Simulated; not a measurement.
Calculated with an electronic-structure code: CsTiBr$_{3}$, settings compared

Launch command:

```bash
dft run input.yaml --threads 1 --pin off --max-ram 2560MiB --backend cpu --events-out ev --progress --plain --runs-dir out
```

Input:

```yaml
crystal:
  lattice:
    - [3.858751, 6.683552, 0.0]
    - [-3.858751, 6.683552, 0.0]
    - [0.0, 0.0, 6.408067]
  atoms:
    - { symbol: Br, position: [0.163, 0.163, 0.25] }
    - { symbol: Br, position: [0.837, 0.326, 0.75] }
    - { symbol: Br, position: [0.674, 0.163, 0.25] }
    - { symbol: Br, position: [0.837, 0.837, 0.75] }
    - { symbol: Br, position: [0.163, 0.674, 0.25] }
    - { symbol: Br, position: [0.326, 0.837, 0.75] }
    - { symbol: Ti, position: [0.0, 0.0, 0.0] }
    - { symbol: Ti, position: [0.0, 0.0, 0.5] }
    - { symbol: Cs, position: [0.3333, 0.3334, 0.75] }
    - { symbol: Cs, position: [0.6666, 0.6667, 0.25] }
  symmetry: { tolerance: 0.0003 }
kpoints:
  mp_grid: { grid: [3, 3, 3], shift: [0, 0, 0] }
magnetization:
  spin_polarized: false
scf:
  occupations: { method: fermi_dirac }
hamiltonian:
  pseudopotentials: { kind: paw }
  xc: pbe
basis:
  ecutwfc: 420
output:
  forces: true
  stress: true
  eigenvalues: true
```

Origin of the cell: a database entry, scaled a little.

The smearing width isn't typed, so it takes its default of 0.1 eV.

Output of this run (shortened):

```
SCF iter   1: F=—  HF=-33053.542739 eV  Δρ=9.40e-4  dr2=1.32e-3
SCF iter   2: F=—  HF=-33053.551860 eV  Δρ=3.99e-4  dr2=4.85e-4
SCF iter   3: F=—  HF=-33053.551714 eV  Δρ=9.36e-5  dr2=2.03e-5
SCF iter   4: F=—  HF=-33053.551662 eV  Δρ=3.08e-5  dr2=4.04e-6
SCF iter   5: F=—  HF=-33053.551662 eV  Δρ=1.33e-5  dr2=1.18e-6
SCF iter   6: F=—  HF=-33053.551661 eV  Δρ=8.78e-6  dr2=4.42e-7
SCF iter   7: F=—  HF=-33053.551661 eV  Δρ=4.64e-6  dr2=1.27e-7
SCF iter   8: F=-33053.551661 eV  HF=-33053.551661 eV  Δρ=1.11e-6  dr2=3.04e-9
SCF 1 converged in 8 iterations: F = -33053.551661 eV  dr2 = 3.04e-9
SCF converged after 8 iterations
Free energy (F): -33053.551661 eV
Harris-Foulkes:  -33053.551661 eV  (|F-HF|=1.44e-9)
Internal energy: -33053.140827 eV  (E = F + TS)
E sigma→0 (E₀):  -33053.346244 eV
Entropy (-TS):   -0.410834 eV (-41.083 meV/atom)
Fermi energy:    6.703021 eV
--- Per-component energies (eV) ---
  E_band       = -667.855948
  E_kinetic    = 1628.035715
  E_local      = -5308.202968  (includes V_loc(G=0)·N_el)
  E_nonlocal   = 504.262725
  E_hartree    = 2040.423128
  E_xc         = -2129.751997
  E_vxc        = -1117.139376  (∫ρ·V_xc dr)
  E_paw        = -25710.724081  (= ΣΔE_a)
  E_vpaw       = -455.662044  (= ΣTr[D̂ρ^β])
  E_aug_tail   = 0.000272  (compensation charges beyond the density's cutoff)
  E_ewald      = -4077.183621
  E_smearing   = -0.410834  (= −TS)
  Σ components = -33053.551661   (vs F -33053.551661, Δ=0.00e0)
--- Forces (eV/Å), atoms counted from 1 ---
  atom   1  Br     0.000000    -0.209680     0.000000
  atom   2  Br     0.181588    -0.104840     0.000000
  atom   3  Br     0.181588     0.104840     0.000000
[… 2 lines left out …]
  atom   6  Br    -0.181588    -0.104840     0.000000
  atom   7  Ti    -0.000000    -0.000000     0.000000
  atom   8  Ti    -0.000000    -0.000000     0.000000
  atom   9  Cs     0.000000     0.000000     0.000000
  atom  10  Cs    -0.000000     0.000000     0.000000
  max |Σ_I F_I| component: 5.54e-17 eV/Å
--- Stress (GPa, compression-positive) ---
       -0.063553       0.000000       0.000000
        0.000000      -0.063553       0.000000
        0.000000       0.000000      -2.639917
  P = ⅓ Tr σ = -0.9223 GPa (-9.223 kbar)
```

The same input was run again with these changes:

1. `kpoints.mp_grid.shift` [0, 0, 0] → [0.5, 0.5, 0.5]; `scf.occupations.method` fermi_dirac → cold; `scf.occupations.width` default → 0.005; `scf.eigensolver.kind` default → davidson
2. `scf.initial_density.chi_scale` default → 0.3; `scf.lower_state_search` default → "off"
3. `hamiltonian.pseudopotentials` { kind: paw } → { kind: nc, accuracy: standard }; `scf.occupations.method` fermi_dirac → tetrahedron
4. `kpoints.mp_grid.grid` [3, 3, 3] → [3, 2, 4]; `scf.max_iter` default → 50

```
 run        end  SCF iterations  P (GPa)  max force component (eV/Å)  moment (μB)  ΔE(σ→0) (meV/atom)
base  converged               8    -0.92                       0.210            –                   0
   1  converged              16    -1.00                       0.137            –               21.96
   2  converged              13    -0.92                       0.210            –                0.00
   3  converged              10    -1.39                       0.224            –                   –
   4  converged               9    -0.87                       0.213            –                7.87
```

Energies are compared only where functional, datasets, charge and starting cell are the same.

Not properties of the system: run 4 (a mesh that breaks the symmetry).

Caveats of the base run: no moments, though an odd count or open d shells may carry them; the k mesh is coarse if the cell is a metal.

Run 1: the k mesh keeps only part of the crystal's symmetry.
Run 3: forces and stress under tetrahedra may miss the slope of the energy; the cutoff lies below the datasets' advice.
Run 4: the k mesh keeps only part of the crystal's symmetry.

Time of the base run: 14 s on 1 thread of AMD EPYC 7R13 Processor (Zen 3) (shared host), peak memory 0.59 GiB, from the program's own first density.
